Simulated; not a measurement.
V: the effect of functional

The system is V.

```xyz
2
Lattice="2.5691 0.0000 0.0000 -1.2845 2.2249 0.0000 0.0000 0.0000 4.6595" Properties=species:S:1:pos:R:3 pbc="T T T"
V     0.0000    1.4833    1.1649
V     1.2845    0.7416    3.4946
```

This isn't the form of V at room conditions, which is bcc.

The cell isn't the ideal one: volume scaled by 0.96.

Alike in all runs:

- Program: an electronic-structure code
- Task: single point
- Potentials or basis: all-electron LAPW, scalar-relativistic
- Basis error allowed: 0.001 eV/atom
- k mesh: 12 × 12 × 6
- Occupations: fermi-dirac, width 0.05 eV
- Spin: collinear spin, ferromagnetic start
- Starting moments: [2.0, 2.0] μB

```tsv
functional	cutoff	pressure (GPa)
LDA	269 eV (chosen from the basis error)	-6.3
PBEsol	270 eV (chosen from the basis error)	?
r2SCAN	270 eV (chosen from the basis error)	4.3
```

Question: What does the run with functional PBEsol give?

Answer: Pressure -0.2 GPa.

Caveats: the starting moments weren't kept.

Time and hardware: 3 timed runs behind this (inputs of 2 atoms) needed 15 to 36 s of wall time each, on 2 threads of Arm Neoverse V1 or Arm Neoverse V2. The hosts were shared with other jobs. The program was a development build.
